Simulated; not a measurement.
Input and command of a plane-wave DFT calculation:

```yaml
crystal:
  lattice:
    - [4.275, 0.0, 0.0]
    - [0.0, 4.275, 0.0]
    - [0.0, 0.0, 7.668]
  atoms:
    - { symbol: K, position: [0.5, 0.0, 0.644] }
    - { symbol: K, position: [0.0, 0.5, 0.356] }
    - { symbol: Mn, position: [0.0, 0.0, 0.0], spin: 4.17 }
    - { symbol: Mn, position: [0.5, 0.5, 0.0], spin: 4.17 }
    - { symbol: P, position: [0.5, 0.0, 0.188] }
    - { symbol: P, position: [0.0, 0.5, 0.812] }
basis:
  ecutwfc: 420
kpoints:
  mp_grid: { grid: [8, 8, 6] }
hamiltonian:
  xc: pbe
scf:
  occupations: { method: gaussian, width: 0.1 }
output:
  forces: true
  stress: true
  eigenvalues: true
  populations: true
magnetization:
  spin_polarized: true
```

```bash
dft run input.yaml --threads 1 --pin off --max-ram 2560MiB --backend cpu --events-out ev --progress --plain --runs-dir out
```

Processor: Arm Neoverse V2, 1 thread, on a host shared with other jobs.

How long does it run, and how much memory does it take?

About 60 s on 1 thread of Arm Neoverse V2, on a shared host, peak memory 0.72 GiB. It solves 40 bands at 60 k points (the mesh reduced by the symmetry that the task leaves, which can be less than the crystal's) with about 2705 plane waves, in 12 SCF iterations.
